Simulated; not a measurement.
Input and command of a calculation (plane waves; scalar-relativistic PAW potentials unless the input names others):

```yaml
crystal:
  lattice:
    - [-2.4922474725, 0.0, 0.0]
    - [-1.2461237362, -2.1583496237, 0.0]
    - [0.0, 0.0, 14.1001612406]
  atoms:
    - { symbol: Xx, position: [0.3333333333, 0.3333333333, 0.7866588155], spin: 1.84 }
    - { symbol: Co, position: [0.3333333333, 0.3333333333, 0.2145537152], spin: 1.84 }
    - { symbol: Co, position: [0.3333333333, 0.3333333333, 0.5006062654], spin: 1.84 }
    - { symbol: Co, position: [0.6666666667, 0.6666666667, 0.0715274402], spin: 1.84 }
    - { symbol: Co, position: [0.6666666667, 0.6666666667, 0.3575799903], spin: 1.84 }
    - { symbol: Co, position: [0.6666666667, 0.6666666667, 0.6436325404], spin: 1.84 }
basis:
  ecutwfc: 420
kpoints:
  mp_grid: { grid: [27, 27, 5] }
hamiltonian:
  xc: pbe
scf:
  occupations: { method: gaussian, width: 0.15 }
  max_iter: 75
output:
  forces: true
  eigenvalues: true
  stress: true
magnetization:
  spin_polarized: true
```

```bash
dft run input.yaml --threads 2 --pin off --max-ram 5120MiB --backend cpu --events-out ev --progress --plain --runs-dir out
```

Task: Will this input run?

Result: The program refuses it, because of an unknown element (crystal.atoms[0].symbol: "Co" → "Xx"). With the sound run's settings it is accepted.

Abridged log:
```
Error: YAML parse error: error: line 7 column 17: `Xx` is not an element symbol (H … Og, case-exact)
 --> <input>:7:17
  |
5 |     - [0.0, 0.0, 14.1001612406]
6 |   atoms:
7 |     - { symbol: Xx, position: [0.3333333333, 0.3333333333, 0.7866588155], spin: 1…
  |                 ^ `Xx` is not an element symbol (H … Og, case-exact)
8 |     - { symbol: Co, position: [0.3333333333, 0.3333333333, 0.2145537152], spin: 1…
9 |     - { symbol: Co, position: [0.3333333333, 0.3333333333, 0.5006062654], spin: 1…
  |
```